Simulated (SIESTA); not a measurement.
Nd:

```
Nd
1.0
    -2.07547    2.07547    2.07547
     2.07547   -2.07547    2.07547
     2.07547    2.07547   -2.07547
Nd
1
Direct
  0.00000 0.00000 0.00000
```

This isn't the form of Nd at room conditions, which is double hcp.

- Program: SIESTA 5.4.2
- Task: single point
- Functional: PBE
- Potentials or basis: PseudoDojo 0.4 standard NC with 3+ lanthanide files (PBE files)
- Basis: DZP (energy shift 0.002 Ry; radii capped at 9.5 bohr)
- Grid cutoff: 800 Ry
- Energy shift: 0.002 Ry
- k mesh: 9 × 9 × 9
- Occupations: fermi-dirac, width 0.05 eV
- Spin: collinear spin, ferromagnetic start
- Starting moments: [3.0] μB

On this cell: pressure 0.0 GPa; net moment 0.25 μB per cell; site moments Nd +0.25 μB; band gap on the k mesh none (metal or under the smearing width).

The same run follows on a disturbed copy (cell strained at random at fixed volume):

```
Nd
1.0
    -2.10593    2.05570    2.07595
     2.04240   -2.10896    2.06568
     2.10587    2.10890   -2.12921
Nd
1
Direct
  0.99119 0.00194 0.98349
```

Question: What does the disturbed cell give?

Answer: The energy (extrapolated to zero smearing) moves by +2.8 meV/atom; pressure 0.0 GPa; net moment 0.15 μB per cell; site moments Nd +0.15 μB; band gap on the k mesh none (metal or under the smearing width).

Stress tensor (GPa, compression positive):
```
 0.00 -0.02  0.33
-0.02  0.19  0.27
 0.33  0.27 -0.09
```

Caveats: the magnetic or orbital state may not be the lowest; semicore shells carry a single zeta, which can move pressures by several GPa and volumes by a few percent; spin-orbit coupling is left out, which moves the levels of the heavy elements; the 4f electrons are frozen in the core as for a trivalent ion, so they carry no moment and show no levels; the basis of atomic orbitals isn't converged, which shifts pressures, moduli and gaps.

Of two timed runs behind this (PBE single point), the shorter took 92 s of wall time and the longer 2.2 min, on one thread of Arm Neoverse V2. Launch command of the longer: `siesta < Nd.fdf > Nd.out 2>&1`. The hosts were shared with other jobs, which can slow a run.
